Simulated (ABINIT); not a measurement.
Runs of ABINIT 10.8.3 (patched build) on Sb. It takes space group R-3m (No. 166, trigonal). The conventional cell has a = 4.308 Å, b = 4.308 Å, c = 11.274 Å, α = 90.00°, β = 90.00°, γ = 120.00°. Sb (site symmetry 3m) has 3 Sb at 2.91 Å as nearest neighbours. 

```tsv
task	level	potentials or basis	cutoff (eV)	fine-grid cutoff	stop of the response cycle (tolvrs)	q mesh	acoustic sum rule (asr)	gap on the mesh (eV)	pressure (GPa)	largest force (eV/Å)
single point	PBEsol	PseudoDojo NC SR PBEsol v0.4.1 standard	980	-	-	-	-	none	(a)	0.04
single point	PBE	PseudoDojo NC SR PBE v0.4.1 standard	1088	-	-	-	-	none	2.7	0.09
positron lifetime	LDA	JTH PAW LDA v2.0	354	707.496 eV	-	-	-	none	-	0.07
phonon dispersion	LDA	JTH PAW LDA v2.0	354	707.496 eV	1e-08	2 × 2 × 2	1	none	-	0.07
single point	LDA	JTH PAW LDA v2.0	354	707.496 eV	-	-	-	none	-	0.07
```

Alike in all rows: no spin polarisation; cell as given; k mesh 6 × 6 × 6; smearing fermi-dirac 0.05 eV.

Task: Estimate the missing entries.

Result: (a) -1.3.

Caveats: the PAW basis is incomplete for the positron (some runs); the mesh is coarse for a metal's response (some runs).

A k mesh can miss the band edges, and the runs leave out spin-orbit coupling on Sb.

A gap of «none» marks a metal or a gap under the smearing width.

Cost: 5 timed runs behind this took 7.5 s to 6.6 min of wall time each (median 33 s), on 1 to 4 threads or MPI ranks of various Arm Neoverse and Intel Xeon processors. Among them: LDA single point, 7.5 s on 4 MPI ranks; PBE single point, 33 s on 4 MPI ranks; PBEsol single point, 56 s on one thread. This isn't a like-for-like benchmark. The hosts were shared with other jobs.
